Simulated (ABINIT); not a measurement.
CeO2:

```
CELL_PARAMETERS angstrom
0.00000 2.70365 2.70365
2.70365 0.00000 2.70365
2.70365 2.70365 0.00000
ATOMIC_POSITIONS crystal
Ce 0.00000 0.00000 0.00000
O 0.75000 0.75000 0.75000
O 0.25000 0.25000 0.25000
```

| Property | Result |
| --- | --- |
| Program | ABINIT 10.8.3 (patched build) |
| Task | relaxation of cell and atoms |
| Functional | PBE |
| Potentials or basis | JTH PAW PBE v2.0 |
| Cutoff | 626 eV |
| k mesh | 7 × 7 × 7 |
| Occupations | fermi-dirac, width 0.05 eV |
| Spin | collinear spin, ferromagnetic start |
| Starting moments | [1.0, 0.0, 0.0] μB |

At the start: pressure 9.2 GPa; volume 13.18 Å³/atom.

Where does the relaxation end?

Over 4 steps the energy falls by 17.7 meV/atom and the volume is 13.82 Å³/atom (+4.9 %); space group Fm-3m (No. 225, to 0.05 Å); moment 0.00 μB per cell.

The path:
```
step  energy change (eV)  largest force (eV/Å)  pressure (GPa)  volume (Å³)
   1              0.0000                0.0000            9.17        39.53
   2             -0.0441                0.0000            3.57        40.65
   3             -0.0529                0.0000            0.23        41.40
   4             -0.0530                0.0000            0.00        41.46
```

Final structure:
```
Ce O
1.0
     0.00000    2.74702    2.74702
     2.74702    0.00000    2.74702
     2.74702    2.74702    0.00000
Ce O
1 2
Direct
  0.00000 0.00000 0.00000
  0.75000 0.75000 0.75000
  0.25000 0.25000 0.25000
```

The cell as given is a measured one (13.18 Å³/atom); PBE puts the equilibrium volume +4.9 % from it, thermal expansion not counted.

Caveat: the magnetic or orbital state may not be the lowest; small starting moments can end in a higher magnetic state in this program; without U or exact exchange the f levels are misplaced, which can shift volumes.

Run time: a run of the PBE cell relaxation behind this (3 atoms in its input) needed 8 min of wall time on one thread of Arm Neoverse V2. The command was `abinit run.abi > log 2>&1`. The host was shared, so the time is rough.
